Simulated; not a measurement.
**LaS: from the start to rest**

The start is LaS, a crystal from a database, its volume scaled a little. Where does it settle when we relax cell and atoms, and what is it like there?

All numbers below are computed with an electronic-structure code (DFT, PBE, no spin polarisation, plane waves, PAW).

The structure is cubic, space group Fm-3m (No. 225). The conventional cell has a = 5.899 Å, b = 5.899 Å, c = 5.899 Å, α = 90.00°, β = 90.00°, γ = 90.00°. S (site symmetry m-3m) has 6 La at 2.95 Å as nearest neighbours. La (site symmetry m-3m) has 6 S at 2.95 Å as nearest neighbours.

Coordinates:

```cif
data_structure
_symmetry_space_group_name_H-M 'P 1'
_symmetry_Int_Tables_number 1
_cell_length_a 4.1711
_cell_length_b 4.1711
_cell_length_c 4.1711
_cell_angle_alpha 60.000
_cell_angle_beta 60.000
_cell_angle_gamma 60.000
_cell_volume 51.31
loop_
_atom_site_label
_atom_site_type_symbol
_atom_site_fract_x
_atom_site_fract_y
_atom_site_fract_z
_atom_site_occupancy
S1 S 0.50000 0.50000 0.50000 1
La1 La 0.00000 0.00000 0.00000 1
```

The first density is read from a saved solution for the starting cell.

The structure above is the start of the run; the results belong to its end.

```
                                                 quantity                                                                      value
                                                    moves                                                                          1
                                            energy gained                                                               0.3 meV/atom
                                             largest move                                                                     0.00 Å
                     space group (0.01 Å), before / after                                                              Fm-3m / Fm-3m
                                                     cell  a = 4.161 Å, b = 4.161 Å, c = 4.161 Å, α = 60.00°, β = 60.00°, γ = 60.00°
                                                   volume                                                     25.48 Å³/atom (-0.7 %)
                                      pressure at the end                                                                  -0.01 GPa
           formation energy (elements from separate runs)                                                              -2.17 eV/atom
                                                character                                                                      metal
density of states, mean within 0.25 eV of the Fermi level                                                        1.3 per eV per cell
                                            Bader charges                                                        S -1.51, La +1.51 e
```

In words: The volume shrank by 0.7 %, and the atoms end where they began within the cell. The run held to 48 symmetry operations, so a lower structure without them is not ruled out. Bands cross the Fermi level: a metal; within 0.25 eV of the Fermi level the density of states averages 1.3 per eV per cell, mostly La d (63 %) and La f (25 %). Set against separate runs on the elements (alpha-S8 (Fddd), La dhcp), it forms at -2.17 eV per atom, so it is bound against them, though other compounds may compete. La loses most charge (+1.51 e on average) and S gains most (-1.51 e).

Measured lattice constant a of LaS: 5.852 Å (powder; “Elastic constants and high-pressure structural transitions in lanthanum monochalcogenides from experiment and theory”, 2007, arxiv:cond-mat/0701778). This calculation gives 5.885 Å (+0.6 %). The calculation has no thermal expansion or zero-point motion, which count for tenths of a per cent.

Caveats: an odd count of electrons without spin polarisation forces a partly filled band.

Q: Write an input and a launch command for the first run that leads to these results.

A: The one that was run. It is one of several that fit.

Contents of input.yaml:

```yaml
crystal:
  lattice:
    - [0.0, 2.949426, 2.949426]
    - [2.949426, 0.0, 2.949426]
    - [2.949426, 2.949426, 0.0]
  atoms:
    - { symbol: S, position: [0.5, 0.5, 0.5] }
    - { symbol: La, position: [0.0, 0.0, 0.0] }
  symmetry: { tolerance: 0.0003 }
kpoints:
  mp_grid: { grid: [10, 10, 10], shift: [0, 0, 0] }
magnetization:
  spin_polarized: false
scf:
  occupations: { method: fermi_dirac }
  lower_state_search: "off"
hamiltonian:
  pseudopotentials: { kind: paw }
  xc: pbe
basis:
  ecutwfc: 420
  fft_grid_basis: typed
relax:
  max_steps: 60
  cell: { p_target: 0.0 }
output:
  forces: true
  stress: true
  eigenvalues: true
  bader: true
  populations: true
  elf: true
  write_potential: true
  volumetric_format: npy
  dos:
    e_range: [-12, 8]
    de: 0.05
    projected: { site_lists: { La: [La], S: [S] } }
  write_density: true
checkpoint:
  read: saved_state
```

Started as:

```
$ dft run input.yaml --threads 2 --pin off --max-ram 2560MiB --backend cpu --events-out ev --progress --plain --runs-dir out
```

The run behind this (2 atoms in its input) needed 7.2 s of wall time on 2 threads of Arm Neoverse V2, with a peak memory of 0.37 GiB. The host was shared, so the time is rough. The program was a development build.
